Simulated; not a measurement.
The calculation used DFT PBE, scalar-relativistic, plane waves, PAW. All cells share a 420 eV cutoff and Γ-centred k meshes spaced about 0.3 Å⁻¹ or finer (0.25 for metals, 2π included). Collinear spin where magnetic atoms keep a moment.

Relaxed structures of YbRh2, with energies over the first row. Coordination counts all near atoms (those within 1.25 times the shortest distance at each site; a plus sign parts nearer from farther groups).

| # | form | sites | V (Å³/atom) | coordination | ΔE (meV/atom) | moments |
| --- | --- | --- | --- | --- | --- | --- |
| 1 | cubic Laves (C15) type, Fd-3m | Yb 8b; Rh 16c | 17.8 | Yb 16, Rh 6+6 | 0 | no moments |
| 2 | P4/mbm | Yb 2b; Rh 4g | 19.6 | Yb 8+4, Rh 5+4 | 262 | ferromagnetic moments up to 0.3 μB |

A further structure, relaxed alike (ferromagnetic moments up to 0.3 μB):

```xyz
3
Lattice="4.4678 0.0000 0.0000 -2.2339 3.8693 0.0000 0.0000 0.0000 3.1442" Properties=species:S:1:pos:R:3 pbc="T T T"
Yb    0.0000    0.0000    1.5721
Rh    0.0000    2.5795    0.0000
Rh    2.2339    1.2898    0.0000
```

Task: Place it among the others.

Result: It is the highest, 275 meV/atom above row 1, with space group P6/mmm (No. 191) and 18.1 Å³/atom. Counting all near atoms, this cell has Yb 14, Rh 3+8 and row 1 has Yb 16, Rh 6+6. Yb is surrounded by 12 Rh at 3.02 Å and 2 Yb at 3.14 Å; Rh is surrounded by 3 Rh at 2.58 Å, 6 Yb at 3.02 Å and 2 Rh at 3.14 Å.

For metals, differences of a few meV/atom aren't resolved. The 4f shell of Yb is treated without a Hubbard U. The magnetic state reached may not be the lowest. Trial moments fell under 0.15 μB along the way in Fd-3m; another start might hold them. Cells relaxed within their symmetry can be saddle points. Row 1 has the structure into which a cell as deposited in COD relaxes. Some types were kept out of the candidates beforehand, so the set may lack a known form.

Wall times, where recorded: PBE single point (6 atoms), 23 s on one thread; PBE cell relaxation (5 runs, 3 to 6 atoms), 52 s to 6.6 min each on one thread; PBE phonon run, 11 min on 3 threads. They ran on Intel Xeon at 2.7 GHz. Launch command of the longest: `dft run input.yaml --threads 3 --pin off --max-ram 7680MiB --backend cpu --events-out ev --progress --plain --runs-dir out`. The times give a sense of scale, and aren't a controlled comparison. The hosts were shared, and the program was a development build.
